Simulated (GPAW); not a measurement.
The system is Te2Mo.

```
Te Mo
1.0
     3.51820    0.00000    0.00000
    -1.75910    3.04685    0.00000
     0.00000    0.00000   13.97360
Te Mo
4 2
Cartesian
  1.7591 1.0156 5.2960
  0.0000 2.0312 12.2828
  0.0000 2.0312 8.6776
  1.7591 1.0156 1.6908
  1.7591 1.0156 10.4802
  0.0000 2.0312 3.4934
```

```yaml
Program: GPAW 26.7.0
Task: relaxation of cell and atoms
Functional: PBE
Dispersion: D4
Potentials_or_basis: GPAW PAW data sets (gpaw-data 1.2.1)
Cutoff: 600 eV
Basis: pw
k_mesh: 5 × 5 × 2
Occupations: fermi-dirac, width 0.05 eV
Spin: no spin polarisation
```

At the start: pressure -1.0 GPa; volume 24.96 Å³/atom.

How do energy, volume and symmetry change on relaxing?

Over 10 steps the energy falls by 4.1 meV/atom and the volume is 24.06 Å³/atom (-3.6 %); space group P6_3/mmc (No. 194, to 0.05 Å).

Step by step:
```
step  energy change (eV)  largest force (eV/Å)  pressure (GPa)  volume (Å³)
   1              0.0000                0.0862           -0.97       149.79
   2             -0.0014                0.0826           -0.94       149.63
   3             -0.0173                0.0031           -0.03       145.66
   4             -0.0177                0.0044           -0.04       145.73
   5             -0.0205                0.0680            0.08       145.74
   6             -0.0221                0.0954            0.23       145.28
   7             -0.0234                0.0877            0.35       144.56
   8             -0.0240                0.0523            0.29       144.24
   9             -0.0244                0.0129            0.12       144.24
  10             -0.0244                0.0013            0.02       144.38
```

Final structure:
```yaml
crystal:
  lattice:
    - [3.49506, 0.00000, 0.00000]
    - [-1.74753, 3.02681, 0.00000]
    - [0.00000, 0.00000, 13.64778]
  atoms:
    - { symbol: Te, position: [0.66667, 0.33333, 0.38273] }
    - { symbol: Te, position: [0.33333, 0.66667, 0.88273] }
    - { symbol: Te, position: [0.33333, 0.66667, 0.61727] }
    - { symbol: Te, position: [0.66667, 0.33333, 0.11727] }
    - { symbol: Mo, position: [0.66667, 0.33333, 0.75000] }
    - { symbol: Mo, position: [0.33333, 0.66667, 0.25000] }
```

Caveat: the k mesh is coarse; the real-space grid changes only in steps as the cell moves.

Time and hardware: the PBE+D4 cell relaxation behind this (6 atoms in its input) took 7 min of wall time on one thread of Intel Xeon Platinum 8488C (Sapphire Rapids). The host was shared with other jobs, which can slow a run.
